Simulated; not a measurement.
Runs of the program on SiOs. Symmetry: Pm-3m, No. 221, cubic system. Conventional cell: a = 2.938 Å, b = 2.938 Å, c = 2.938 Å, α = 90.00°, β = 90.00°, γ = 90.00°. Around Os (site symmetry m-3m) lie 8 Si at 2.54 Å. Around Si (site symmetry m-3m) lie 8 Os at 2.54 Å. The cell comes from a database or a generator and needn't be the stable form of this composition.

```tsv
task	level	potentials or basis	cell	cutoff (eV)	smearing	basis error allowed	gap on the mesh (eV)	pressure (GPa)	relaxed volume (Å³/atom)
single point	PBEsol	all-electron LAPW, scalar-relativistic	as given	253	gaussian 0.1 eV	0.001 eV/atom	none	-1.0	-
relaxation of cell and atoms	r2SCAN+rVV10	all-electron PAW datasets made for the crystal	relaxed	-	fermi-dirac 0.05 eV	-	-	0.0	12.60
single point	LDA	all-electron LAPW, scalar-relativistic	as given	253	fermi-dirac 0.05 eV	0.001 eV/atom	none	-5.7	-
relaxation of cell and atoms	LDA	all-electron LAPW, scalar-relativistic	relaxed	-	fermi-dirac 0.05 eV	0.001 eV/atom	-	0.0	(b)
relaxation of cell and atoms	PBEsol	all-electron LAPW, scalar-relativistic	relaxed	-	fermi-dirac 0.05 eV	0.001 eV/atom	-	0.0	12.64
relaxation of cell and atoms	BLYP	all-electron LAPW, scalar-relativistic	relaxed	-	fermi-dirac 0.05 eV	0.001 eV/atom	-	0.0	(a)
```

Alike in all rows: no spin polarisation; k mesh 9 × 9 × 9.

Q: Estimate the missing entries.

A: (a) 13.55; (b) 12.44.

A k mesh can miss the band edges, and the runs leave out spin-orbit coupling on Os.

A gap of «none» marks a metal or a gap under the smearing width.

Not every run made on this cell is shown here.

Cost: 6 timed runs behind this (inputs of 2 atoms) took 8.2 to 23 s of wall time each (median 15 s), on one thread of various AMD EPYC and Intel Xeon processors. Among them: PBEsol cell relaxation, 8.2 s; LDA cell relaxation, 10 s; BLYP cell relaxation, 11 s; PBEsol single point, 19 s; LDA single point, 19 s. Each time covers all that its run computed. The hosts were shared with other jobs. The program was a development build.
